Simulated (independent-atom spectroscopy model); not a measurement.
## Electron backscattering and penetration of YGeAu

Material: YGeAu, density 9.677 g/cm³ (from a cell in the Crystallography Open Database). Monte Carlo simulation with 6000 electron tracks, free-atom Dirac elastic cross sections and the Joy-Luo stopping power; no straggling, secondaries or channelling.

Beam tilt 60° from the normal.

```
beam (keV)  backscatter coefficient  mean exit energy / beam energy  depth holding 99 % of tracks (nm)  median deposition depth (nm)  radius holding 90 % of exits (nm)
         2                     0.56                            0.74                                 31                           6.4                                 18
        20                     0.58                            0.82                                930                           240                                500
        30                     0.60                            0.82                               1800                           460                               1000
```

Run: 1.1 s of CPU time on 1 thread of Intel(R) Xeon(R) Processor @ 2.60GHz (shared host), peak memory 0.87 GiB.
